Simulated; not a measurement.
# ZrCu (P2_1/m): electronic heat capacity and spin susceptibility from the density of states

Theory: DFT PBE, scalar-relativistic, plane waves, PAW.

Cutoff 420 eV; k points 14×10×8 on the computed 4-atom cell (Γ-centred); Gaussian smearing, width 0.10 eV; no spin polarisation.

Relaxed cell: P2_1/m, a = 3.244 Å, b = 4.138 Å, c = 5.496 Å, α = 90.00°, β = 107.00°, γ = 90.00°, 4 atoms in the primitive cell. Whether it is the stable form of this composition wasn't checked.

The density of states at the Fermi level is 3.763 states/eV in the cell of 4 atoms (2 formula units; both spins, tetrahedra on a 21×15×12 mesh).

Problem. What Sommerfeld coefficient and Pauli susceptibility does this give?

Solution. Per formula unit N(E_F) = 1.882 states/eV. γ = (π²/3) k_B² N(E_F) N_A = 2.357 mJ/(mol K²) per state/eV, so γ = 4.4 mJ/(mol K²), a mole of formula units. χ_P = μ_B² N(E_F) N_A = 3.23×10⁻⁵ emu/mol per state/eV gives 6.1×10⁻⁵ emu/mol. This is the bare band result: a measured γ of the same phase is as a rule larger by a factor 1 + λ from phonons and spin fluctuations, the spin part of χ is larger by the Stoner factor, and a measured χ also holds orbital and core terms. N(E_F) at one energy is sensitive to the mesh where the density of states has sharp peaks.

The PBE single point behind this (4 atoms in its input) took 87 s of wall time on one thread (processor not recorded). The program was a development build.
